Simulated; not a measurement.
# In2Pt (Damiaoite) (Fm-3m): a series of runs

Runs on In2Pt (Damiaoite). Level: PBEsol. Tasks: phonons, elastic constants.

All numbers are computed with an electronic-structure code; they aren't measurements. Logs are shortened: lines on timing, memory, paths and dates and some standing lists are left out, and cuts for length are marked.

### Step 1. The crystal as given

The structure is cubic, space group Fm-3m (No. 225). The conventional cell has a = 6.364 Å, b = 6.364 Å, c = 6.364 Å, α = 90.00°, β = 90.00°, γ = 90.00°. Pt (site symmetry m-3m) is surrounded by 8 In at 2.76 Å. In (site symmetry -43m) has 4 Pt at 2.76 Å as nearest neighbours.

### Step 2. Phonons, PBEsol

input.yaml

```yaml
crystal:
  lattice:
    - [0.0, 3.182, 3.182]
    - [3.182, 0.0, 3.182]
    - [3.182, 3.182, 0.0]
  atoms:
    - { symbol: Pt, position: [0.0, 0.0, 0.0] }
    - { symbol: In, position: [0.75, 0.75, 0.75] }
    - { symbol: In, position: [0.25, 0.25, 0.25] }
hamiltonian:
  xc: pbesol
  pseudopotentials: { kind: paw }
kpoints:
  mp_grid: { grid: [5, 5, 5] }
scf:
  occupations: { method: fermi_dirac, width: 0.05 }
phonons:
  method: dfpt
```

Potentials or basis: built-in PAW.

The run is started by

```
dft run input.yaml --threads 2 --pin off --max-ram 5632MiB --backend cpu --events-out ev --progress --plain --runs-dir out
```

Standard output:

```text
Warning: RAYON_NUM_THREADS=2 ignored (pool sized by the plan → 2); use --threads N
zone centre: on kpoints.mp_grid the ground state, and the responses unless they are solved on pairs of k-points, stand on 18 of the mesh's 125 k-points, reduced under 8 symmetry operations, with k and −k counted as one. Each operation leaves every solved displacement unchanged or reverses it
Engine: dft, aarch64-unknown-linux-gnu
Pseudopotentials: kind: paw
Pseudopotential: Pt, paw, valence charge 18, recommended cutoff 420 eV (normal), Pt.paw
Pseudopotential: In, paw, valence charge 13, recommended cutoff 420 eV (normal), In.paw
Functional definition: PBEsol
  exchange = pbesol_x
  correlation = pbesol_c
Crystal: 3 atoms, lattice volume = 64.436 Å³
Basis set: ecut = 420 eV, 1243 PW (Γ), exchange–correlation on 64×64×64 points (8 copies of the dense FFT grid, shifted against one another)
Bands: 27, of which v1, the nominal top of the filled ones, is band 22 counted from 1 (21 counted from 0)
Symmetry: 48 space group operations
k-points: 18 of 125 (irreducible under 8 space group operations, time reversal used)
Non-local potential: Pt, projectors of the file, l = 0: 3, l = 1: 2, l = 2: 2, l = 3: 1
Non-local potential: In, projectors of the file, l = 0: 2, l = 1: 2, l = 2: 2, l = 3: 2
PAW form: soft (Blöchl's): semilocal exchange-correlation on the pseudo side does not see the compensation charge
PAW frozen core: Pt, regenerated for the run's functional, and the local potential with it (the file was generated under x = pbe(κ = 0.804, μ = 0.2195149727645171), c = pbe(β = 0.06672455060314922))
PAW frozen core: In, regenerated for the run's functional, and the local potential with it (the file was generated under x = pbe(κ = 0.804, μ = 0.2195149727645171), c = pbe(β = 0.06672455060314922))
PAW one-centre angular grid: Pt, 590 points (default); XC on 64 Gauss nodes
PAW one-centre angular grid: In, 590 points (default); XC on 64 Gauss nodes
Initial density: superposition of atomic densities (neutral atoms: chi_scale 0, normalization atom), corrected by the library's trained network
Initial wavefunctions: pseudopotential atomic-orbital guess
Functional: x = pbesol(κ = 0.804, μ = 0.12345679012345678), c = pbesol(β = 0.046)
SCF iter   1: F=—  HF=-23436.081752 eV  |F-HF|=—  |Δ(HF+E_count)|=         —  Δρ=4.56e-3  dr2=8.41e-3  ethr=1.77e-3  ⟨swp⟩=6.2  Hψ=2013  notcnv=0
preconditioner: auto → LDOS  [metal: Δε(μ)=0.034 eV  Ē_g=14.041 eV  σ=0.050 eV  W_gap=0.17  n_scr=14 (ndim 8)  ℏωp=27.8 eV  f_vac=0.035  D(μ)=2.42/eV (n_scr^D=14)  β→1.0]
SCF iter   2: F=—  HF=-23436.081688 eV  |F-HF|=—  |Δ(HF+E_count)|=   6.38e-5  Δρ=3.00e-3  dr2=4.17e-3  ethr=1.91e-5  ⟨swp⟩=2.0  Hψ=1037  notcnv=0  defer=7
SCF iter   3: F=—  HF=-23436.079660 eV  |F-HF|=—  |Δ(HF+E_count)|=   2.03e-3  Δρ=3.47e-4  dr2=7.67e-5  ethr=9.49e-6  ⟨swp⟩=2.2  Hψ=758  notcnv=0  defer=7
SCF iter   4: F=—  HF=-23436.079652 eV  |F-HF|=—  |Δ(HF+E_count)|=   7.84e-6  Δρ=7.94e-5  dr2=6.20e-6  ethr=1.74e-7  ⟨swp⟩=2.9  Hψ=819  notcnv=0  defer=7
SCF iter   5: F=—  HF=-23436.079656 eV  |F-HF|=—  |Δ(HF+E_count)|=   4.09e-6  Δρ=1.81e-5  dr2=2.73e-7  ethr=1.41e-8  ⟨swp⟩=2.0  Hψ=570  notcnv=0  defer=7
SCF iter   6: F=—  HF=-23436.079652 eV  |F-HF|=—  |Δ(HF+E_count)|=   4.01e-6  Δρ=2.33e-6  dr2=1.88e-9  ethr=6.21e-10  ⟨swp⟩=2.0  Hψ=802  notcnv=0  defer=7
SCF iter   7: F=—  HF=-23436.079652 eV  |F-HF|=—  |Δ(HF+E_count)|=   1.18e-9  Δρ=5.25e-7  dr2=1.70e-10  ethr=4.26e-12  ⟨swp⟩=2.1  Hψ=850  notcnv=0  defer=7
SCF iter   8: F=-23436.079652 eV  HF=-23436.079652 eV  |F-HF|=3.64e-12  |Δ(HF+E_count)|=  3.64e-12  Δρ=5.41e-8  dr2=2.45e-12  ethr=1.00e-12  ⟨swp⟩=5.0  Hψ=2432  notcnv=0
SCF 1 converged in 8 iterations: F = -23436.079652 eV  dr2 = 2.45e-12
DFPT response loops at Γ: preconditioner auto → Kerker (q_TF=auto, 2.560 Å⁻¹) (partly filled bands, converged f_vac=0.033); β = 1.00, the filter's whole step (`scf.mixing.beta` (0.50) is not read by the response loops under this deck's `scf.mixing.preconditioner`; to damp them name `kerker` or `kerker_dos`, under which they read `scf.mixing.beta`, and type it under 1.00, their step now; both keys bind the ground state too); Broyden in place of MSR1
SCF converged after 8 iterations
Free energy (F): -23436.079652 eV
Harris-Foulkes:  -23436.079652 eV  (|F-HF|=3.64e-12)
Internal energy: -23436.062131 eV  (E = F + TS)
E sigma→0 (E₀):  -23436.070891 eV
Entropy (-TS):   -0.017521 eV (-5.840 meV/atom)
Fermi energy:    13.511918 eV
--- Per-component energies (eV) ---
  E_band       = -267.030443
  E_kinetic    = 1128.808346
  E_local      = -4329.778871  (includes V_loc(G=0)·N_el)
  E_nonlocal   = 939.623056
  E_hartree    = 1698.998793
  E_xc         = -689.103236
  E_vxc        = -504.656169  (∫ρ·V_xc dr)
  E_paw        = -17485.662907  (= ΣΔE_a)
  E_vpaw       = -899.024620  (= ΣTr[D̂ρ^β])
  E_aug_tail   = 0.000230  (compensation charges beyond the density's cutoff)
  E_ewald      = -4699.706327
  E_core_change = 0.758786  (= ΣΔE_core)
  E_smearing   = -0.017521  (= −TS)
  E_closure    = 0.000000  (closes the sum)
  Σ components = -23436.079652   (vs F -23436.079652, Δ=0.00e0)
--- Band table (eV; the first three rows and the last of 18) ---
  k-point 0: bands = ["-84.8553", "-39.0691", "-39.0691", "-39.0691", "-1.2374", "-1.2374", "-1.0466", "-1.0466", "-1.0466", "-0.7176", "-0.7176", "-0.7176", "-0.4805", "-0.4805", "3.4724", "9.2283", "9.2283", "9.2283", "10.6308", "10.6308", "14.4688", "17.9099", "17.9099", "17.9099", "18.2095", "18.2095", "18.2095"]
  k-point 1: bands = ["-84.8553", "-39.0693", "-39.0691", "-39.0691", "-1.1680", "-1.1680", "-1.0439", "-1.0142", "-1.0142", "-0.7465", "-0.7465", "-0.7346", "-0.5584", "-0.5584", "3.9788", "8.6623", "9.4110", "9.4110", "10.5527", "10.5527", "13.5107", "15.7090", "16.3625", "16.3625", "18.2931", "18.7049", "18.7049"]
  k-point 2: bands = ["-84.8553", "-39.0697", "-39.0691", "-39.0691", "-0.9867", "-0.9867", "-0.9853", "-0.9304", "-0.9304", "-0.8255", "-0.8255", "-0.8223", "-0.7511", "-0.7511", "5.3177", "7.5585", "9.6333", "9.6333", "10.5898", "10.5898", "10.8518", "15.1130", "15.1130", "16.4257", "17.2087", "18.3569", "18.3569"]
  k-point 17: bands = ["-84.8553", "-39.0696", "-39.0694", "-39.0691", "-1.0974", "-1.0585", "-1.0003", "-0.9345", "-0.8874", "-0.8432", "-0.8378", "-0.7747", "-0.7429", "-0.6263", "6.6399", "7.7719", "9.2500", "9.5654", "10.2234", "10.4814", "10.9811", "11.4998", "12.8867", "17.3083", "18.4832", "19.0722", "21.8260"]
--- Phonons (Γ-DFPT): 2 representative perturbations + reference, on 18 of 125 k-points (Σ response iterations 6) ---
  k mesh reduced under 8 symmetry operations, with k and −k counted as one. Each operation leaves every solved displacement unchanged or reverses it
  ASR residual: 5.937e-5 → 0.000e0 eV/Å²; symmetrization residual: 2.293e-5 eV/Å²
  ASR residual per site (eV/Å²): 5.94e-5 4.51e-6 4.51e-6
  Γ frequencies (cm⁻¹): 0.00 0.00 0.00 116.85 116.85 116.85 139.67 139.67 139.67
  non-analytic LO–TO correction: not included (Born effective charges unavailable; polar crystals: no LO–TO splitting at Γ)
```

second_order_force_constants.tsv:

```text
# format = dft-second-order-force-constants/2
# a1_ang = 0e0 3.182e0 3.182e0
[... 77 lines left out ...]
2	0	0	0	0	0	-3.7832299098776945e0	-2.5637979419682884e-30	1.391462985598174e-30	-5.8507183803891704e-30	-3.7832299098776945e0	-4.5633412086743246e-30	5.708285161390932e-30	-5.9548041942724985e-30	-3.7832299098776945e0
2	1	0	0	0	1	-9.90777974053259e-1	-1.8078062411314853e-30	2.0269342703595444e-30	1.4791141972893971e-30	-9.90777974053259e-1	-8.272083103359221e-31	-2.2898879054332147e-30	5.642546752622515e-31	-9.90777974053259e-1
2	2	0	0	0	2	4.774007883930953e0	4.371604183099773e-30	-3.418397255957718e-30	4.371604183099773e-30	4.774007883930953e0	5.3905495190102464e-30	-3.4183972559577176e-30	5.390549519010247e-30	4.774007883930953e0
```

It took 5 s on 2 threads of Arm Neoverse V2, shared host; peak memory 0.48 GiB.

Results:

```yaml
Free_energy: -23436.0797 eV
Band_gap_on_the_k_mesh: none (metal or under the smearing width)
Highest_phonon_frequency_at_Γ: 140 cm⁻¹
```

Phonon frequencies in cm⁻¹ (negative: imaginary):
| q point | frequencies |
| --- | --- |
| (0.000, 0.000, 0.000) | 0 0 0 117 117 117 140 140 140 |

Caveat: the PAW data sets come from PBE, with cores solved anew for the run's functional, which leaves a small shift of forces and pressure. Spin-orbit coupling is left out, which matters for the levels of Pt.

### Step 3. Elastic constants, PBEsol

input.yaml: that of step 2 with these lines changed.

```diff
@@ -16,3 +16,7 @@
   occupations: { method: fermi_dirac, width: 0.05 }
-phonons:
-  method: dfpt
+output:
+  forces: true
+  stress: true
+elastic:
+  mode: clamped_ion
+  stencil: two_point
```

Potentials or basis: built-in PAW.

The run is started by

```
dft run input.yaml --threads 2 --pin off --max-ram 5632MiB --backend cpu --events-out ev --progress --plain --runs-dir out
```

Run time: 5 s. Hardware: 2 threads of Arm Neoverse V2, shared host; peak memory 0.38 GiB.

Results (log left out):

| Item | Value |
| --- | --- |
| Free energy | -23436.0797 eV |
| Pressure | 1.1 GPa |
| Band gap on the k mesh | none (metal or under the smearing width) |
| Clamped-ion elastic constants C11, C12, C44 | 115, 110, 46 GPa |
| Voigt bulk modulus | 112 GPa |

Levels at points of the mesh, in eV from the Fermi level:
| k point | band 20 | band 21 | band 22 | band 23 | band 24 | band 25 |
| --- | --- | --- | --- | --- | --- | --- |
| (0.00, 0.00, 0.00) | -2.88 | 0.96 | 4.40 | 4.40 | 4.40 | 4.70 |

Elastic tensor in Voigt notation (GPa, ions clamped, in the Cartesian axes of the cell as first typed):
```
115 110 110   0   0   0
110 115 110   0   0   0
110 110 115   0   0   0
  0   0   0  46   0   0
  0   0   0   0  46   0
  0   0   0   0   0  46
```

Caveat: elastic constants of metals need much finer meshes, so these are rough; the PAW data sets come from PBE, with cores solved anew for the run's functional, which leaves a small shift of forces and pressure.
